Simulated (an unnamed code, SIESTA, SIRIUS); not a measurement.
## CaHBr: 3 runs at one level of theory

```
CELL_PARAMETERS angstrom
3.85800 0.00000 0.00000
0.00000 3.85800 0.00000
0.00000 0.00000 7.91100
ATOMIC_POSITIONS crystal
Br 0.50000 0.00000 0.33000
Br 0.00000 0.50000 0.67000
Ca 0.50000 0.00000 0.86000
Ca 0.00000 0.50000 0.14000
H 0.50000 0.50000 0.00000
H 0.00000 0.00000 0.00000
```

Alike in all runs: task band structure; functional PBEsol; k mesh 7 × 7 × 4; occupations fermi-dirac, width 0.05 eV; no spin polarisation; no spin-orbit coupling. Pressure is positive in compression and, in plane waves, holds the error of the finite cutoff. Gaps are the smaller of the mesh's and the band path's.

```tsv
program and potentials	plane-wave cutoff (eV)	notes	band gap (eV)	pressure (GPa)	largest force (eV/Å)
unnamed code, all-electron LAPW, scalar-relativistic	-	-	3.57	-0.71	1.139
SIRIUS, all-electron FP-LAPW, apw+lo standard	-	-	?	-	?
SIESTA, files PseudoDojo sr-pbesol-0.4.1-standard, DZP (energy shift 0.003 Ry; two zetas on semicore shells; d shell added on Ca)	-	atomic basis	3.55	-0.95	1.132
```

Task: Estimate from the other rows what the run with SIRIUS, all-electron FP-LAPW, apw+lo standard gave.

Result: Band gap 3.57 eV; largest force 1.143 eV/Å. The other rows, which needn't bracket it: band gap 3.55 to 3.57; pressure -0.95 to -0.71; largest force 1.132 to 1.139.

Wall time of the runs with 6 atoms in the input: PBEsol band structure in the unnamed code, 8.5 s on 4 threads of Intel Xeon 6975P-C (Granite Rapids). The hosts were shared, so the times are rough. The unnamed code was a development build.
